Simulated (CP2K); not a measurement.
# CsH (Pm-3m) in CP2K: notebook, part 2 of 2

CP2K 2026.2.

### 4 Single point, r2SCAN+D3(BJ)+ATM

The input, csh_scf.inp:

```
&GLOBAL
  PROJECT csh_scf
  RUN_TYPE ENERGY_FORCE
  PRINT_LEVEL LOW
&END GLOBAL
&FORCE_EVAL
  METHOD QS
  STRESS_TENSOR ANALYTICAL
  &DFT
    BASIS_SET_FILE_NAME BASIS_MOLOPT_UZH
    POTENTIAL_FILE_NAME POTENTIAL_UZH
    &MGRID
      CUTOFF 800
      REL_CUTOFF 60
      NGRIDS 5
    &END MGRID
    &QS
      METHOD GPW
      EPS_DEFAULT 1.0E-10
    &END QS
    &KPOINTS
      SCHEME MONKHORST-PACK 7 7 7
      GAMMA_CENTERED T
      SYMMETRY T
      SYMMETRY_BACKEND SPGLIB
    &END KPOINTS
    &SCF
      SCF_GUESS ATOMIC
      EPS_SCF 1.0E-6
      MAX_SCF 100
      ADDED_MOS 10
      CHOLESKY OFF
      EPS_EIGVAL 1.0E-7
      &DIAGONALIZATION ON
        ALGORITHM STANDARD
      &END DIAGONALIZATION
      &MIXING ON
        METHOD BROYDEN_MIXING
        ALPHA 0.4
        BETA 1.5
        NBUFFER 8
      &END MIXING
      &SMEAR ON
        METHOD FERMI_DIRAC
        ELECTRONIC_TEMPERATURE [K] 580.226
      &END SMEAR
    &END SCF
    &XC
      &XC_FUNCTIONAL
        &MGGA_X_R2SCAN
        &END MGGA_X_R2SCAN
        &MGGA_C_R2SCAN
        &END MGGA_C_R2SCAN
      &END XC_FUNCTIONAL
      &VDW_POTENTIAL
        POTENTIAL_TYPE PAIR_POTENTIAL
        &PAIR_POTENTIAL
          TYPE DFTD3(BJ)
          REFERENCE_FUNCTIONAL r2SCAN
          PARAMETER_FILE_NAME dftd3.dat
          R_CUTOFF 20
          CALCULATE_C9_TERM T
          REFERENCE_C9_TERM T
          D3_REFERENCE_CODE T
        &END PAIR_POTENTIAL
      &END VDW_POTENTIAL
    &END XC
    &PRINT
      &KPOINTS ON
      &END KPOINTS
      &MULLIKEN ON
      &END MULLIKEN
      &MO ON
        ENERGIES T
        OCCUPATION_NUMBERS T
        &EACH
          QS_SCF 0
        &END EACH
        ADD_LAST NUMERIC
      &END MO
      &LOWDIN ON
      &END LOWDIN
      &HIRSHFELD ON
        SHAPE_FUNCTION DENSITY
      &END HIRSHFELD
    &END PRINT
  &END DFT
  &SUBSYS
    &CELL
      ABC 3.8184085400 3.8184085400 3.8184085400
      ALPHA_BETA_GAMMA 90.0000000000 90.0000000000 90.0000000000
      PERIODIC XYZ
    &END CELL
    &COORD
      SCALED
      Cs  0.0000000000 0.0000000000 0.0000000000
      H   0.5000000000 0.5000000000 0.5000000000
    &END COORD
    &KIND Cs
      BASIS_SET TZVP-MOLOPT-SCAN-GTH-q9
      POTENTIAL GTH-SCAN-q9
    &END KIND
    &KIND H
      BASIS_SET TZVP-MOLOPT-SCAN-GTH-q1
      POTENTIAL GTH-SCAN-q1
    &END KIND
    &PRINT
      &ATOMIC_COORDINATES ON
      &END ATOMIC_COORDINATES
      &CELL ON
      &END CELL
      &SYMMETRY ON
      &END SYMMETRY
    &END PRINT
  &END SUBSYS
  &PRINT
    &FORCES ON
    &END FORCES
    &STRESS_TENSOR ON
    &END STRESS_TENSOR
  &END PRINT
&END FORCE_EVAL
```

Potentials or basis: POTENTIAL_UZH Cs GTH-SCAN-q9, H GTH-SCAN-q1; TZVP-MOLOPT-SCAN-GTH basis.

On the command line:

```console
$ OMP_NUM_THREADS=1 cp2k.psmp -i csh_scf.inp -o csh_scf.out
```

csh_scf.out:

```text

 CP2K| version string:                                       CP2K version 2026.2
 CP2K| Input file name                                               csh_scf.inp

 GLOBAL| Force Environment number                                              1
 GLOBAL| Basis set file name                                    BASIS_MOLOPT_UZH
 GLOBAL| Potential file name                                       POTENTIAL_UZH
 GLOBAL| MM Potential file name                                     MM_POTENTIAL
 GLOBAL| Coordinate file name                                      __STD_INPUT__
 GLOBAL| Method name                                                        CP2K
 GLOBAL| Project name                                                    csh_scf
 GLOBAL| Run type                                                   ENERGY_FORCE
 GLOBAL| FFT library                                                       FFTW3
 GLOBAL| Diagonalization library                                       ScaLAPACK
 GLOBAL| Cholesky decomposition library                                ScaLAPACK
 GLOBAL| DGEMM library                                                      BLAS
 GLOBAL| Direct generalized diagonalization requested                          F
 GLOBAL| Matrix multiplication library                                 ScaLAPACK
 GLOBAL| Global print level                                                  LOW
 GLOBAL| Total number of message passing processes                             1
 GLOBAL| Number of threads for this process                                    1
 GLOBAL| CPU model name                                                  UNKNOWN

 CELL| Volume [angstrom^3]:                                            55.673327
 CELL| Vector a [angstrom]:       3.818     0.000     0.000   |a| =     3.818409
 CELL| Vector b [angstrom]:       0.000     3.818     0.000   |b| =     3.818409
 CELL| Vector c [angstrom]:       0.000     0.000     3.818   |c| =     3.818409
 CELL| Angle (b,c), alpha [degree]:                                    90.000000
 CELL| Angle (a,c), beta  [degree]:                                    90.000000
 CELL| Angle (a,b), gamma [degree]:                                    90.000000
 CELL| Numerically orthorhombic:                                             YES
 CELL| Periodicity                                                           XYZ

 CELL_REF| Volume [angstrom^3]:                                        55.673327
 CELL_REF| Vector a [angstrom     3.818     0.000     0.000   |a| =     3.818409
 CELL_REF| Vector b [angstrom     0.000     3.818     0.000   |b| =     3.818409
 CELL_REF| Vector c [angstrom     0.000     0.000     3.818   |c| =     3.818409
 CELL_REF| Angle (b,c), alpha [degree]:                                90.000000
[... 445 lines left out ...]
 MO|      9               0.388161              10.562400               0.000000
 MO|     10               0.423612              11.527063               0.000000
 MO|     11               0.443416              12.065951               0.000000
 MO|     12               0.605151              16.466995               0.000000
 MO|     13               0.803624              21.867725               0.000000
 MO|     14               0.840349              22.867047               0.000000
 MO|     15               1.085865              29.547896               0.000000
 MO| Sum:                                                              10.000000
 MO| E(Fermi):            0.178728 a.u.          4.863425 eV
 MO| Band gap:            0.206257 a.u.          5.612551 eV

 [... the levels of further k-points ...]

 !-----------------------------------------------------------------------------!
                     Mulliken Population Analysis

 #  Atom  Element  Kind  Atomic population                           Net charge
       1     Cs       1          8.573407                              0.426593
       2     H        2          1.426593                             -0.426593
 # Total charge                             10.000000                 -0.000000

 !-----------------------------------------------------------------------------!

 !-----------------------------------------------------------------------------!
                           Hirshfeld Charges

  #Atom  Element  Kind  Ref Charge     Population                    Net charge
      1       Cs     1       9.000          8.718                         0.282
      2       H      2       1.000          1.282                        -0.282

  Total Charge                                                           -0.000
 !-----------------------------------------------------------------------------!

 LOWDIN POPULATION ANALYSIS

 #  Atom  Element  Kind  Atomic population                           Net charge
       1     Cs       1          8.968364                              0.031636
       2     H        2          1.031636                             -0.031636
 # Total charge                             10.000000                  0.000000

 ENERGY| Total FORCE_EVAL ( QS ) energy [hartree]            -20.733670334900957

 FORCES| Atomic forces [hartree/bohr]
 FORCES|   Atom     x               y               z               |f|
 FORCES|      1  4.55238466E-08  4.55239229E-08  4.55237863E-08   7.88496245E-08
 FORCES|      2 -4.22337381E-08 -4.22338122E-08 -4.22337043E-08   7.31510034E-08
 FORCES| Sum     3.29010847E-09  3.29011068E-09  3.29008201E-09
 FORCES| Total atomic force                                       5.69862103E-09

 STRESS| Analytical stress tensor [bar]
 STRESS|                        x                   y                   z
 STRESS|      x        8.58045803809E+02   8.97562987957E-02   8.97557752150E-02
 STRESS|      y        8.97562987957E-02   8.58045803832E+02   8.97557513087E-02
 STRESS|      z        8.97557752150E-02   8.97557513087E-02   8.58045803809E+02
 STRESS| 1/3 Trace                                             8.58045803817E+02
 STRESS| Determinant                                           6.31729854027E+08

 STRESS| Eigenvectors and eigenvalues of the analytical stress tensor [bar]
 STRESS|                        1                   2                   3
 STRESS| Eigenvalues   8.57956047522E+02   8.57956048228E+02   8.58225315700E+02
 STRESS|      x           0.707106825022     -0.408247553258      0.577350736785
 STRESS|      y          -0.707106737351     -0.408247922578      0.577350583011
 STRESS|      z          -0.000000276005      0.816497133473      0.577349487771
```

What came out:

| Item | Value |
| --- | --- |
| Free energy | -564.1919 eV |
| Pressure | 0.1 GPa |
| Band gap on the k mesh | 3.56 eV, indirect (least direct gap 3.60 eV) |
| Mulliken charges | Cs +0.43; H -0.43 e |
| Hirshfeld charges | Cs +0.28; H -0.28 e |

Caveat: Mulliken charges move with the basis; spin-orbit coupling is left out, which moves the levels of the heavy elements; an odd mesh through Γ misses points on the zone boundary, where band edges often lie; the basis of atomic orbitals isn't converged, which shifts pressures, moduli and gaps.

### 5 Overview

| level | cutoff radius of the dispersion sum (A) | cutoff of the non-local correlation (Ry) | D3 from the s-dftd3 library (D3_REFERENCE_CODE) | gap on the mesh (eV) | pressure (GPa) |
| --- | --- | --- | --- | --- | --- |
| r2SCAN+D4 | 20 | - | - | 3.56 | 0.0 |
| r2SCAN+rVV10 | - | 300 | - | 3.52 | 0.0 |
| r2SCAN+D3(BJ)+ATM | 20 | - | yes | 3.56 | 0.1 |

Alike in all rows: task single point; potentials or basis POTENTIAL_UZH Cs GTH-SCAN-q9, H GTH-SCAN-q1; TZVP-MOLOPT-SCAN-GTH basis; no spin polarisation; cell as given; k mesh 7 × 7 × 7; smearing fermi-dirac 0.05 eV.

Caveats: spin-orbit coupling is left out, which moves the levels of the heavy elements; an odd mesh through Γ misses points on the zone boundary, where band edges often lie; the basis of atomic orbitals isn't converged, which shifts pressures, moduli and gaps.

Absolute energies hang on the potentials; compare differences alone.
